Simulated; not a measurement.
# Notes on Ti₄P₃

```
P Ti
1.0
    -3.73252    3.73252    3.73252
     3.73252   -3.73252    3.73252
     3.73252    3.73252   -3.73252
P Ti
6 8
Direct
  0.25000 0.62500 0.37500
  0.37500 0.25000 0.62500
  0.75000 0.87500 0.12500
  0.12500 0.75000 0.87500
  0.62500 0.37500 0.25000
  0.87500 0.12500 0.75000
  0.14800 0.14800 0.14800
  0.85200 0.50000 0.00000
  0.50000 0.00000 0.35200
  0.00000 0.85200 0.50000
  0.35200 0.50000 0.00000
  0.64800 0.64800 0.64800
  0.00000 0.35200 0.50000
  0.50000 0.00000 0.85200
```

Single point with PBE, no spin polarisation. Cutoff 420 eV, PAW datasets, 7×7×7 Γ-centred k mesh, fermi-dirac filling (width 0.1 eV).

Is the cell too large or too small?

The pressure is -2.3 GPa (compression positive), so with the atoms held at these fractions the cell would first shrink.

Where is the largest force?

The largest is on Ti12 (and as large on other atoms): 0.31 eV/Å, components (-0.18, -0.18, -0.18). It makes 53° with the line to a nearest neighbour, P1 at 2.51 Å.

Is there a gap?

It is a metal, with about 9.9 states/eV a cell as the mean within 0.25 eV of the Fermi level, mostly Ti d (87 %).

Which element gives electrons and which takes them?

Bader charges in e: Ti +1.22, P -1.63. In the mean Ti gives up most and P takes most.

Origin: a database entry at a rescaled volume. Caveats: many states at the Fermi level without spin polarisation, so a magnetic state may lie lower.

Cost: the run behind this (14 atoms in its input) needed 4.8 min of wall time on one thread (processor not recorded). The program was a development build.
